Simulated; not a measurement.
# MnPd (P4/mmm): spiral energies by the generalised Bloch theorem

```
Mn Pd
1.0
     2.87700    0.00000    0.00000
     0.00000    2.87700    0.00000
     0.00000    0.00000    3.58500
Mn Pd
1 1
Direct
  0.00000 0.00000 0.00000
  0.50000 0.50000 0.50000
```

The geometry is a structure as deposited in COD, held fixed and not relaxed.

Common settings: PBEsol, 12×12×7 k mesh, Fermi–Dirac smearing of 0.1 eV. PAW means the program on its default frozen-core files; LAPW is all-electron LAPW. Site moments are integrated in spheres about the atoms, whose radii differ between the methods. Start moments of the first PAW run (μB): Mn1 3.9, Pd2 0.4.

Flat spirals without spin–orbit coupling: moments start in the xy plane and turn about z by q·R from cell to cell, and their directions inside a cell are free. q runs from Γ to X = (0.000, 0.500, 0.000) in reciprocal cell vectors. Energies count from each method's run at q = 0. Each q is a vector of the k mesh, and the mesh is shifted by q/2 where needed, so that both spin components are sampled on the same points as at q = 0. In the program a GGA is taken by the program's default for non-collinear spins.

Task: Where along the line is the energy lowest?

Result: The lowest point lies at 1.000 of the way, 124.9 meV/cell under q = 0, so the antiferromagnetic state at the zone boundary wins along this line.
```csv
fraction of Γ–X,|q| (1/Å),ΔF PAW (meV/cell),ΔF LAPW (meV/cell),"largest moment, PAW (μB)"
0.000,0.000,0.0,0.0,3.86
0.167,0.182,-7.3,–,3.87
0.333,0.364,-29.8,–,3.86
0.500,0.546,-63.7,-63.5,3.84
0.667,0.728,-95.4,-95.2,3.83
0.833,0.910,-117.3,–,3.82
1.000,1.092,-124.9,–,3.81
```

Task: The line ends at half a reciprocal vector. Fit ΔF(f) = A₁(1 − cos πf) + A₂(1 − cos 2πf) to the PAW points, leaving out f = 0.833. What does it give?

Result: A₁ = -62.8 and A₂ = -0.1 meV/cell, with a worst miss of 1.6 meV. At f = 0.833 the fit gives -117.1 meV against the computed -117.3. In a Heisenberg model A₁ and A₂ sum the couplings to the first and second lattice planes normal to q.

The PAW files were made with PBE; the program remakes their cores once for the run's functional and then keeps them frozen. The runs typed with the search for lower states off end where their start leads. These are results for the start and cell typed. The real compound can order otherwise, in a larger cell, or not at all, since semilocal functionals without spin fluctuations often overstate magnetism; near a collapse of the moment, mesh and smearing move it by tens of per cent.

Cost: 10 timed runs behind this (inputs of 2 atoms) took 36 s to 8.2 min of wall time each (median 75 s), on 2 threads of Arm Neoverse V2. Launch command: `dft run input.yaml --threads 2 --pin off --max-ram 5120MiB --backend cpu --events-out ev --progress --plain --runs-dir out`. The hosts were shared with other jobs. The program was a development build.
